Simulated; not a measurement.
## BaAg$_{2}$GeSe$_{4}$: reading a single point

```yaml
crystal:
  lattice:
    - [-3.55558, 3.65885, 4.15758]
    - [3.55558, -3.65885, 4.15758]
    - [3.55558, 3.65885, -4.15758]
  atoms:
    - { symbol: Ge, position: [0.50000, 0.50000, 0.00000] }
    - { symbol: Ba, position: [0.00000, 0.00000, 0.00000] }
    - { symbol: Ag, position: [0.70920, 0.20920, 0.50000] }
    - { symbol: Ag, position: [0.29080, 0.79080, 0.50000] }
    - { symbol: Se, position: [0.85125, 0.85325, 0.38400] }
    - { symbol: Se, position: [0.46925, 0.46725, 0.61600] }
    - { symbol: Se, position: [0.14875, 0.53275, 0.00200] }
    - { symbol: Se, position: [0.53075, 0.14675, 0.99800] }
```

The numbers come from plane-wave PAW DFT: r2SCAN, no spin polarisation, 500 eV, 5×5×5 Γ-centred k points, tetrahedron occupations. Nothing was relaxed.

**Electronic structure.** The gap is 0.43 eV, indirect (the least direct gap found is 0.69 eV). A semilocal functional usually gives too small a gap.
**Contacts.** Ge–Se at 2.37 Å: least valence density 0.60 e/Å³ and ELF 0.66 there, a shared, covalent-like contact. Ag–Se at 2.62 Å: least valence density 0.37 e/Å³ and ELF 0.22 there. Ba–Se at 3.41 Å: least valence density 0.11 e/Å³ and ELF 0.10 there, a closed-shell (ionic or weak) contact. Both are smooth PAW fields, read partly inside the augmentation spheres.
**Band edges.** Within 0.7 eV of the edges, the states project mainly on Se p (68 %) and Ag d (24 %) below the gap and on Se p (42 %), Ge s (19 %) and Ag s (12 %) above it.
**Charges.** Bader charges in e: Ba +1.51, Ag +0.31, Ge +1.04, Se -0.79. In the mean Ba gives up most and Se takes most.
**Formation energy.** -0.85 eV an atom against the elements' usual phases (free molecules for gases, crystals otherwise, with no correction for O₂ or N₂), so it is bound against them; other compounds may still compete. Relaxing would lower it.

Origin: a database entry at a rescaled volume. Caveats: empty levels are not fully converged; forces and stress under tetrahedra may miss the slope of the energy.

The run behind this (8 atoms in its input) needed 4.8 min (wall time) on one thread (processor not recorded). The program was a development build.
